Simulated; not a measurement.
# Relaxing B$_{2}$W

The calculation used an electronic-structure code, DFT r2SCAN, scalar-relativistic, plane waves, PAW. Settings: 500 eV cutoff, 12×12×6 k-mesh, Gaussian smearing of 0.10 eV, no spin polarisation.

What was changed in ReB2: Re → W on all its sites, cell and atoms relaxed.

Spin–orbit coupling is left out, which can shift energies with elements as heavy as these.

Command:

```bash
dft run input.yaml --threads 1 --pin off --max-ram 2560MiB --backend cpu --events-out ev --progress --plain --runs-dir out
```

Input:

```yaml
crystal:
  lattice:
    - [2.9233651027, 0.0, 0.0]
    - [-1.4616825513, 2.5317084434, 0.0]
    - [0.0, 0.0, 7.7254062386]
  atoms:
    - { symbol: W, position: [0.3333333333, 0.6666666667, 0.25] }
    - { symbol: W, position: [0.6666666667, 0.3333333333, 0.75] }
    - { symbol: B, position: [0.3333333333, 0.6666666667, 0.5403370618] }
    - { symbol: B, position: [0.6666666667, 0.3333333333, 0.0403370618] }
    - { symbol: B, position: [0.3333333333, 0.6666666667, 0.9596629382] }
    - { symbol: B, position: [0.6666666667, 0.3333333333, 0.4596629382] }
basis:
  ecutwfc: 500
kpoints:
  mp_grid: { grid: [12, 12, 6] }
hamiltonian:
  xc: r2scan
scf:
  occupations: { method: gaussian, width: 0.1 }
output:
  forces: true
  stress: true
  eigenvalues: true
relax:
  adjacent_minimum: "off"
  f_tol: 0.01
  max_steps: 60
  cell: { stress_tol: 0.1 }
```

F is the free energy. Steps run on the plane waves of an earlier cell, but the last one, and at times one on the way, on a freshly chosen basis, so a repeated geometry can differ a little in energy.

Steps:

```
step F − F(1) (eV) largest force component (eV/Å) V (Å³/atom) P (GPa)
   1         0.0000                           0.035        9.529     0.04
   2        -0.0001                           0.015        9.530     0.10
   3        -0.0002                           0.004        9.530     0.05
   4        -0.0002                           0.004        9.530     0.05
```

Relaxed structure:

```cif
data_structure
_symmetry_space_group_name_H-M 'P 1'
_symmetry_Int_Tables_number 1
_cell_length_a 2.9243
_cell_length_b 2.9243
_cell_length_c 7.7211
_cell_angle_alpha 90.000
_cell_angle_beta 90.000
_cell_angle_gamma 120.000
_cell_volume 57.18
loop_
_atom_site_label
_atom_site_type_symbol
_atom_site_fract_x
_atom_site_fract_y
_atom_site_fract_z
_atom_site_occupancy
W1 W 0.33333 0.66667 0.25000 1
W2 W 0.66667 0.33333 0.75000 1
B1 B 0.33333 0.66667 0.54052 1
B2 B 0.66667 0.33333 0.04052 1
B3 B 0.33333 0.66667 0.95948 1
B4 B 0.66667 0.33333 0.45948 1
```

The structure is hexagonal, space group P6_3/mmc (No. 194). The conventional cell has a = 2.924 Å, b = 2.924 Å, c = 7.721 Å, α = 90.00°, β = 90.00°, γ = 120.00°. W (site symmetry -6m2) has 8 B at 2.24 to 2.34 Å as nearest neighbours. B (site symmetry 3m) is surrounded by 3 B at 1.80 Å.

The run converged. Time: 50 s on 1 thread of Arm Neoverse V1, with other jobs on the host, peak memory 0.56 GiB.